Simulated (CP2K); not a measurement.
The system is CuO.

```
Cu O
1.0
     2.99327    0.00000    0.00000
     1.49663    2.59225    0.00000
     1.49663    0.86408    4.88799
Cu O
2 2
Direct
  0.50389 0.47699 0.48801
  0.00389 0.97699 0.98801
  0.74611 0.77301 0.76199
  0.24611 0.27301 0.26199
```

The cell comes from a database or a generator and needn't be the stable form of this composition.

The cell isn't the ideal one: atoms moved 0.2 Å in one direction.

Base run:

* Program: CP2K 2026.2
* Functional: optB88-vdW
* Potentials or basis: POTENTIAL_UZH Cu GTH-PBE-q11, O GTH-PBE-q6; TZVP-MOLOPT-PBE-GTH basis
* Density cutoff: 11565 eV
* k mesh: 10 × 10 × 6
* Occupations: fermi-dirac, width 0.05 eV
* Spin: no spin polarisation

Its results: band gap on the k mesh none (metal or under the smearing width); pressure 8.6 GPa; largest force 1.385 eV/Å.

After a change of settings the same cell gave: band gap on the k mesh none (metal or under the smearing width); pressure 0.2 GPa; largest force 1.249 eV/Å. Which change was it?
A. functional from optB88-vdW to rev-vdW-DF2
B. functional from optB88-vdW to LDA
C. functional from optB88-vdW to PBEsol

C.

Caveats: the potentials were made for another functional, which shifts forces and pressure; the basis of atomic orbitals isn't converged, which shifts pressures, moduli and gaps; the run has no spin polarisation; semilocal functionals often make such compounds metallic where correlation or magnetic order opens a gap, which also shifts bond lengths.

Runs at the PBE level aren't shown here.

Run times: 6 timed runs behind this (inputs of 4 atoms) took 3 to 6.1 min of wall time each (median 3.3 min), on 2 MPI ranks of Arm Neoverse V1. Launch command: `OMP_NUM_THREADS=1 mpirun -n 2 cp2k.psmp -i cuo_charges.inp -o cuo_charges.out`. The hosts were shared with other jobs.
